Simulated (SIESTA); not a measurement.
Wanted: the native input for a SIESTA 5.4.2 run.

```
Task                : single point
Functional          : PBE
Potentials or basis : PseudoDojo 0.4 standard (PBE files)
Basis               : DZP (energy shift 0.003 Ry; two zetas on semicore shells; d shell added on Rb)
Grid cutoff         : 800 Ry
Energy shift        : 0.003 Ry
k mesh              : 7 × 7 × 7
Occupations         : fermi-dirac, width 0.05 eV
Spin                : no spin polarisation
```

Crystal: RbCl.

```
CELL_PARAMETERS angstrom
0.00000 3.27400 3.30674
3.27400 0.00000 3.30674
3.27400 3.27400 0.00000
ATOMIC_POSITIONS crystal
Rb 0.00000 0.00000 0.00000
Cl 0.50000 0.50000 0.50000
```

The cell isn't the ideal one: cell strained along z.

These files were run (other wordings do the same):

RbCl.fdf

```
SystemName                      RbCl
SystemLabel                     RbCl
NumberOfSpecies                 2
NumberOfAtoms                   2
%block ChemicalSpeciesLabel
  1  37 Rb
  2  17 Cl
%endblock ChemicalSpeciesLabel
%include structure.fdf

%block kgrid.MonkhorstPack
    7   0   0  0.0
    0   7   0  0.0
    0   0   7  0.0
%endblock kgrid.MonkhorstPack
XC.Functional                   GGA
XC.Authors                      PBE
PAO.BasisSize                   DZP
PAO.EnergyShift                 0.003 Ry
Mesh.Cutoff                     800 Ry
OccupationFunction              FD
ElectronicTemperature           0.05 eV
MaxSCFIterations                120
SCF.MustConverge                false
SCF.Mixer.Method                Pulay
SCF.Mixer.Weight                0.25
SCF.Mixer.History               8
SCF.DM.Tolerance                5.0e-05
SCF.H.Tolerance                 1.0e-03 eV
WriteForces                     true
Charge.Mulliken                 end
%block PAO.Basis
  Rb 5
  n=4 0 2
    4.197 0.000
  n=5 0 2
    9.500 0.000
  n=4 1 2
    5.129 0.000
  n=5 1 1
    9.500
  n=4 2 1
    7.000
%endblock PAO.Basis
```

structure.fdf

```
LatticeConstant                 1.0 Ang
%block LatticeVectors
     0.0000000000     3.2740000000     3.3067400000
     3.2740000000     0.0000000000     3.3067400000
     3.2740000000     3.2740000000     0.0000000000
%endblock LatticeVectors
AtomicCoordinatesFormat         Fractional
%block AtomicCoordinatesAndAtomicSpecies
     0.0000000000     0.0000000000     0.0000000000  1  Rb
     0.5000000000     0.5000000000     0.5000000000  2  Cl
%endblock AtomicCoordinatesAndAtomicSpecies
```

Potentials or basis: PseudoDojo 0.4 standard (PBE files), DZP (energy shift 0.003 Ry; two zetas on semicore shells; d shell added on Rb).

Run with:

```sh
$ siesta RbCl.fdf > RbCl.out 2>&1
```

Results of the run:

```yaml
Pressure: 1.0 GPa
Band_gap_on_the_k_mesh: 5.05 eV, direct
```

Caveat: an odd mesh through Γ misses points on the zone boundary, where band edges often lie; the basis of atomic orbitals isn't converged, which shifts pressures, moduli and gaps.

It took 29 s on 1 thread of Arm Neoverse V2 (shared host), peak memory 0.34 GiB.
